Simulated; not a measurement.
## TiSe2 under changes of volume

One of the cells (21.671 Å³/atom); the others are scaled copies at fixed shape and fractional positions:

```
Se Ti
1.0
     3.53600    0.00000    0.00000
    -1.76800    3.06227    0.00000
     0.00000    0.00000    6.00400
Se Ti
2 1
Cartesian
  1.7680 1.0208 4.4718
  0.0000 2.0415 1.5322
  0.0000 0.0000 0.0000
```

| Quantity | Value |
| --- | --- |
| Program | unnamed code |
| Functional | LDA |
| Potentials or basis | all-electron LAPW, inner shells corrected to Dirac's equation |
| Cutoff | 269 eV (chosen from the basis error) |
| Basis error allowed | 0.001 eV/atom |
| k mesh | 9 × 9 × 5 |
| Occupations | methfessel-paxton, width 0.1 eV |
| Spin | collinear spin, ferromagnetic start |
| Starting moments | [0.0, 0.0, 1.0] μB |
| Hubbard terms | Ti d U = 3.5 eV |

```tsv
volume (Å³/atom)	energy over the lowest point (meV/atom)	pressure (GPa)	largest force (eV/Å)
20.371	12.30	4.1	0.527
20.804	3.72	2.2	0.303
21.237	0.00	0.5	0.094
21.671	0.66	-1.0	0.102
22.104	?	?	?
22.538	13.38	-3.6	0.456
```

Q: What does the run at 22.104 Å³/atom give?

A: Energy over the lowest point 5.26 meV/atom; pressure -2.4 GPa; largest force 0.285 eV/Å.

Worked out: A Birch-Murnaghan fit of order 3 (a polynomial in V^(-2/3)) to the other rows has its minimum at 21.38 Å³/atom with B0 = V·E''(V) = 77 GPa and B' = 4.3 at fixed shape and positions, which overstates the stiffness. It gives 5.24 meV/atom at 22.104 Å³/atom, against the run's 5.26, and -dE/dV = -2.4 GPa, against -2.4.

Energies are extrapolated to zero smearing.

Caveats: U is the effective U less J, on atomic orbitals that reach past the spheres; the starting moments weren't kept.

Cost: 6 timed runs behind this (LDA+U single point; inputs of 3 atoms) took 6.7 to 7.8 min of wall time each (median 7 min), on 2 threads of Arm Neoverse V1. Launch command: `dft run input.yaml --threads 2 --pin off --max-ram 6144MiB --backend cpu --events-out ev --progress --plain --runs-dir out`. The hosts were shared, and the program was a development build.
